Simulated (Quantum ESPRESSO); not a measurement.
**HgS: equation of state with LDA**

HgS:

```
CELL_PARAMETERS angstrom
4.14500 0.00000 0.00000
-2.07250 3.58968 0.00000
0.00000 0.00000 9.49600
ATOMIC_POSITIONS crystal
Hg 0.28020 0.28020 0.00000
Hg 0.00000 0.71980 0.33333
Hg 0.71980 0.00000 0.66667
S 0.51110 0.51110 0.50000
S 0.00000 0.48890 0.83333
S 0.48890 0.00000 0.16667
```

Measurements of this composition are mostly on another form, of space group No. 152.

* Program: Quantum ESPRESSO 7.5
* Task: equation of state
* Functional: LDA
* Potentials or basis: GBRV 1.5 LDA
* Cutoff: 612 eV
* Density cutoff: 4898 eV
* k mesh: 8 × 8 × 3
* Occupations: fermi-dirac, width 0.05 eV
* Spin: no spin polarisation
* Form of the LDA correlation: PZ81
* Mixing beta: 0.5
* Most SCF iterations: 120
* SCF threshold: 1.2e-09 Ry

The equilibrium volume is 23.03 Å³/atom, the bulk modulus at fixed shape and positions is 74 GPa and the pressure derivative of the bulk modulus is 5.0.

Energy against volume, from the lowest point:
```tsv
volume (Å³/atom)	energy (meV/atom)
22.136	8.55
22.607	1.80
23.078	0.00
23.549	2.59
24.020	9.02
24.491	18.89
24.962	31.79
```

All runs of the series together: 8.2 min on 2 threads of Arm Neoverse V2, on a shared host.

Caveat: the cell was scaled at fixed shape and fractional positions, which overstates the stiffness of a crystal with free parameters, most of all of layers and chains. Spin-orbit coupling is left out, which matters for the levels of Hg.
